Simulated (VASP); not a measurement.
The system is OsO2.

```
Os O
1.0
     4.50030    0.00000    0.00000
     0.00000    4.50030    0.00000
     0.00000    0.00000    3.18390
Os O
2 4
Direct
  0.50479 0.50353 0.46242
  0.98920 0.99122 0.99087
  0.80895 0.17168 0.49068
  0.70096 0.68398 0.01583
  0.18204 0.79843 0.49065
  0.31544 0.31663 0.97983
```

The cell isn't the ideal one: atoms moved at random, drawn with an rms of 0.1 Å.

* Program: VASP 6.6.1
* Task: relaxation of the atoms
* Functional: RPBE
* Potentials or basis: VASP PAW PBE potentials, release 64 (Os, O_s)
* Cutoff: 400 eV
* k mesh: 6 × 6 × 8
* Occupations: gaussian, width 0.1 eV
* Spin: no spin polarisation

At the start: pressure 15.4 GPa; volume 10.75 Å³/atom.

Question: Where does the relaxation end?

Answer: Over 20 steps the energy falls by 80.4 meV/atom; space group P4_2/mnm (No. 136, to 0.05 Å).

The path:
| step | energy change (eV) | largest force (eV/Å) | pressure (GPa) |
| --- | --- | --- | --- |
| 1 | 0.0000 | 4.1906 | 15.43 |
| 2 | -0.3291 | 1.9829 | 11.47 |
| 3 | -0.3628 | 1.8241 | 11.53 |
| 4 | -0.4241 | 1.0636 | 11.10 |
| 5 | -0.4248 | 1.1236 | 11.10 |
| 6 | -0.4530 | 0.7788 | 11.17 |
| 7 | -0.4557 | 0.6339 | 11.23 |
| 8 | -0.4723 | 0.4885 | 11.24 |
| 9 | -0.4742 | 0.4516 | 11.26 |
| 10 | -0.4793 | 0.3203 | 11.19 |
| 11 | -0.4798 | 0.3198 | 11.19 |
| 12 | -0.4812 | 0.2006 | 11.19 |
| 13 | -0.4812 | 0.1937 | 11.19 |
| 14 | -0.4818 | 0.0939 | 11.19 |
| 15 | -0.4818 | 0.0945 | 11.19 |
| 16 | -0.4822 | 0.0434 | 11.19 |
| 17 | -0.4823 | 0.0330 | 11.19 |
| 18 | -0.4823 | 0.0410 | 11.19 |
| 19 | -0.4823 | 0.0176 | 11.19 |
| 20 | -0.4823 | 0.0115 | 11.19 |

Final structure:
```xyz
6
Lattice="4.5003 0.0000 0.0000 0.0000 4.5003 0.0000 0.0000 0.0000 3.1839" Properties=species:S:1:pos:R:3 pbc="T T T"
Os    2.2717    2.2660    1.4723
Os    0.0220    0.0162    3.0646
O     3.6550    0.8812    1.4726
O     3.1392    3.1307    3.0646
O     0.8889    3.6514    1.4726
O     1.4046    1.4016    3.0645
```

Caveat: the PAW data sets were made with another functional, which shifts forces and pressure a little.

The RPBE relaxation behind this (6 atoms in its input) took 24 min on one MPI rank of Intel Xeon Platinum 8488C (Sapphire Rapids). The command was `mpirun -np 1 vasp_std > vasp.out`. The host was shared with other jobs.
